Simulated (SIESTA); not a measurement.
Crystal: HfPbO3.

```
CELL_PARAMETERS angstrom
4.15548 0.00000 0.00000
0.00000 4.15548 0.00000
0.00000 0.00000 4.15548
ATOMIC_POSITIONS crystal
Pb 0.00000 0.00000 0.00000
Hf 0.50000 0.50000 0.50000
O 0.50000 0.50000 0.00000
O 0.50000 0.00000 0.50000
O 0.00000 0.50000 0.50000
```

The cell comes from a database or a generator and needn't be the stable form of this composition.

Base run:

| Property | Result |
| --- | --- |
| Program | SIESTA 5.4.2 |
| Functional | LDA |
| Potentials or basis | PseudoDojo 0.4 standard (LDA files) |
| Basis | DZP (energy shift 0.003 Ry; two zetas on semicore shells) |
| Grid cutoff | 800 Ry |
| Energy shift | 0.003 Ry |
| k mesh | 7 × 7 × 7 |
| Occupations | fermi-dirac, width 0.05 eV |
| Spin | no spin polarisation |

Its results: band gap on the k mesh 2.57 eV, indirect (least direct gap 2.72 eV); pressure -8.4 GPa.

Question: The run is repeated on the same cell with these changes: functional from LDA to PBEsol; potentials or basis from PseudoDojo 0.4 standard (LDA files) to PseudoDojo 0.4 standard (PBEsol files). What comes out?

Answer: Band gap on the k mesh 2.58 eV, indirect (least direct gap 2.72 eV); pressure -3.5 GPa.

Caveats: short orbitals over semicore shells can move pressures by several GPa; spin-orbit coupling is left out, which as a rule narrows the gap of such compounds by several tenths of an eV; the mesh misses the band edges, which the band path finds closer together; the basis of atomic orbitals isn't converged, which shifts pressures, moduli and gaps.

Not every run made on this cell is shown here.

Wall times with 5 atoms in the input: LDA band structure, 2.2 min; PBEsol band structure, 2.3 min. They ran on one thread of Arm Neoverse V1. Launch command of the longer: `siesta HfPbO3.fdf > HfPbO3.out 2>&1`. This isn't a like-for-like benchmark. The hosts were shared, so the times are rough.
